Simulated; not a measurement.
# BaBrF: the cell at several levels of theory

An exercise on one series of results from a longer session: the logs are not shown, and one member is left open.

The runs shown are made with an electronic-structure code. PAW datasets, plane waves, zero pressure. (Simulation; spin polarisation is off.)

**The system as given**

Space group P4/nmm (No. 129), tetragonal; conventional cell a = 4.508 Å, c = 7.441 Å, 25.20 Å³ an atom. Near Ba stand 4 F at 2.67 Å and 5 Br at 3.40–3.41 Å; near Br stand 5 Ba at 3.40–3.41 Å and 4 F at 3.45 Å and 4 Br at 3.89 Å; near F stand 4 Ba at 2.67 Å and 4 Br at 3.45 Å.

Coordinates:

```cif
data_structure
_symmetry_space_group_name_H-M 'P4/nmm:1'
_symmetry_Int_Tables_number 129
_cell_length_a 4.5080
_cell_length_b 4.5080
_cell_length_c 7.4410
_cell_angle_alpha 90.000
_cell_angle_beta 90.000
_cell_angle_gamma 90.000
_cell_volume 151.22
loop_
_atom_site_label
_atom_site_type_symbol
_atom_site_symmetry_multiplicity
_atom_site_Wyckoff_symbol
_atom_site_fract_x
_atom_site_fract_y
_atom_site_fract_z
_atom_site_occupancy
Ba1 Ba 2 c 0.50000 0.00000 0.19110 1
Br1 Br 2 c 0.50000 0.00000 0.64970 1
F1 F 2 a 0.00000 0.00000 0.00000 1
```

The first run:

input.yaml reads:

```yaml
crystal:
  lattice:
    - [4.508, 0.0, 0.0]
    - [0.0, 4.508, 0.0]
    - [0.0, 0.0, 7.441]
  atoms:
    - { symbol: Ba, position: [0.5, 0.0, 0.1911] }
    - { symbol: Ba, position: [0.0, 0.5, 0.8089] }
    - { symbol: Br, position: [0.5, 0.0, 0.6497] }
    - { symbol: Br, position: [0.0, 0.5, 0.3503] }
    - { symbol: F, position: [0.0, 0.0, 0.0] }
    - { symbol: F, position: [0.5, 0.5, 0.0] }
kpoints:
  mp_grid: { grid: [6, 6, 4] }
hamiltonian:
  xc: pbe
scf:
  occupations: { method: fermi_dirac, width: 0.02 }
relax:
  f_tol: 0.005
  cell: {}
```

Started as:

```sh
dft run input.yaml --threads 2 --pin off --max-ram 29491MiB --backend cpu --events-out ev --progress --plain --runs-dir out
```

Among the steps run: Relaxation with PBE; Relaxing with r2SCAN; Relaxing with PBEsol; Relaxation with LDA.

One table of the session follows, with a row left open; its other results are not shown here.

```
 level  a (Å)  c (Å)  volume (Å³/atom)
   PBE      ?      ?                 ?
r2SCAN  4.523  7.478            25.500
PBEsol  4.456  7.388            24.453
   LDA  4.402  7.235            23.371
```

**Question.** Estimate the row for PBE.

The run gave: a (Å): 4.542; c (Å): 7.596; volume (Å³/atom): 26.115. In the column «a (Å)» it is the highest.

What this shows: From the start to the first minimum the volume moved by +3.6 %. The volume runs from LDA (least) to PBE (most), a spread of 11.7 %, or 3.8 % in length if all axes shared it alike.

Wall time of the runs with 6 atoms in the input: PBE relaxation, 22 s; PBEsol relaxation, 23 s; LDA relaxation, 24 s; r2SCAN relaxation, 34 s. They ran on 2 threads of AMD EPYC 7R13 (Zen 3). The times give a sense of scale, and aren't a controlled comparison. The hosts were shared with other jobs. The program was a development build.
